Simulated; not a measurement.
# MgBr2: the effect of functional

MgBr2:

```
CELL_PARAMETERS angstrom
3.75851 0.00000 0.00000
-1.87925 3.25496 0.00000
0.00000 0.00000 6.17540
ATOMIC_POSITIONS crystal
Br 0.66667 0.33333 0.75000
Br 0.33333 0.66667 0.25000
Mg 0.00000 0.00000 0.00000
```

The cell isn't the ideal one: volume scaled by 0.96.

Alike in all runs:

* Program: an electronic-structure code
* Task: single point
* Potentials or basis: all-electron LAPW, scalar-relativistic
* Cutoff: 181 eV (chosen from the basis error)
* Basis error allowed: 0.002 eV/atom
* k mesh: 8 × 8 × 5
* Occupations: fermi-dirac, width 0.05 eV
* Spin: no spin polarisation

Question: One run gave: gap on the mesh 5.32 eV; pressure 1.5 GPa; largest force 0.24 eV/Å. Which functional did it use?
A. LDA
B. r2SCAN
C. PBEsol

Answer: B.

```csv
functional,gap on the mesh (eV),pressure (GPa),largest force (eV/Å)
LDA,4.11,-1.1,0.30
PBEsol,4.29,0.7,0.21
r2SCAN,5.32,1.5,0.24
```

Caveats: an odd mesh through Γ misses points on the zone boundary, where band edges often lie; the cell's inner coordinates are idealised or old, which leaves forces on the atoms; this functional lacks dispersion, which binds the layers, so the pressure and a relaxed spacing across them are unreliable (some runs).

Wall-clock times with 3 atoms in the input: LDA single point, 7.4 s; PBEsol single point, 7.6 s; r2SCAN single point, 9 s. They ran on 2 threads of Arm Neoverse V1. The times give a sense of scale, and aren't a controlled comparison. The hosts were shared, so the times are rough. The program was a development build.
